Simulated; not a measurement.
Si: stiffness from a series of strains

```yaml
crystal:
  lattice:
    - [-2.25100, 2.36850, 1.27500]
    - [2.25100, -2.36850, 1.27500]
    - [2.25100, 2.36850, -1.27500]
  atoms:
    - { symbol: Si, position: [0.80700, 0.55700, 0.25000] }
    - { symbol: Si, position: [0.19300, 0.44300, 0.75000] }
```

Atoms are numbered in the order listed.

The cell comes from COD entry 9011656, which wasn't checked; take it as a given geometry.

Computed with an electronic-structure code, DFT, PBE, all-electron LAPW, scalar-relativistic.

The runs use a Γ-centred 16×16×16 k mesh, Fermi–Dirac smearing of 0.05 eV, basis error target 0.5 meV/atom, no spin polarisation.

The strain is applied along the Cartesian axes of the cell as listed (the other components stay zero). Fractional coordinates are held (clamped ions).

σ is the change of stress from the unstrained cell, whose pressure is 15.74 GPa (positive in compression); in σ tension is positive, so slopes are stress–strain coefficients at that pressure. In a metal the k mesh adds noise.

Only quantities that a quadratic follows smoothly over the whole series are listed; rougher ones are left out.

```
    εzz  σzz (GPa)  σxx (GPa)
-0.0300      -8.23      -4.86
-0.0200      -5.32      -3.26
 0.0000       0.00       0.00
 0.0100       2.45       1.58
 0.0200       4.81       3.00
 0.0300       6.82       4.45
```

Task: Fit the series and read off the stiffness at zero strain.

Result: Least-squares fits y = p0 + p1 x + p2 x² to the rows give σzz (GPa): p1 = 252, p2 = -800; σxx (GPa): p1 = 156, p2 = -240. So C33 = 252 GPa and C13 = 156 GPa, for these axes.

Task: One run, at εzz = -0.0100, is withheld. Predict its row.

Result: The fits give -2.57, -1.58; the run gave -2.61, -1.66.

Run times: 7 timed runs behind this (inputs of 2 atoms) took 26 to 54 s of wall time each (median 44 s), on one thread of Intel Xeon 6975P-C (Granite Rapids) or Intel Xeon Platinum 8375C (Ice Lake), where recorded. Some hosts were shared with other jobs. The program was a development build.
